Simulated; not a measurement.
## NiSe (Sederholmite): equation of state with PBE

NiSe (Sederholmite):

```xyz
4
Lattice="3.6613 0.0000 0.0000 -1.8307 3.1708 0.0000 0.0000 0.0000 5.3562" Properties=species:S:1:pos:R:3 pbc="T T T"
Se    1.8307    1.0569    4.0171
Se    0.0000    2.1139    1.3391
Ni    0.0000    0.0000    2.6781
Ni    0.0000    0.0000    0.0000
```

```
Program             : unnamed code
Task                : equation of state
Functional          : PBE
Potentials or basis : PseudoDojo standard
Cutoff              : 1333 eV
Density cutoff      : 5333 eV
k mesh              : 8 × 8 × 5
Occupations         : fermi-dirac, width 0.05 eV
Spin                : collinear spin, ferromagnetic start
Starting moments    : [0.0, 0.0, 1.0, 1.0] μB
```

```yaml
Equilibrium_volume: 15.52 Å³/atom
Bulk_modulus_at_fixed_shape_and_positions: 117 GPa
Pressure_derivative_of_the_bulk_modulus: 4.8
```

Energy against volume, from the lowest point:
```
volume (Å³/atom)  energy (meV/atom)
          14.613              21.68
          14.923               8.97
          15.234               1.95
          15.545               0.00
          15.856               2.56
          16.167               9.14
          16.478              19.29
```

All runs of the series together: 3.4 min on 2 threads of Arm Neoverse V1 (shared host).

Caveat: the cell was scaled at fixed shape and fractional positions, which overstates the stiffness of a crystal with free parameters, most of all of layers and chains.
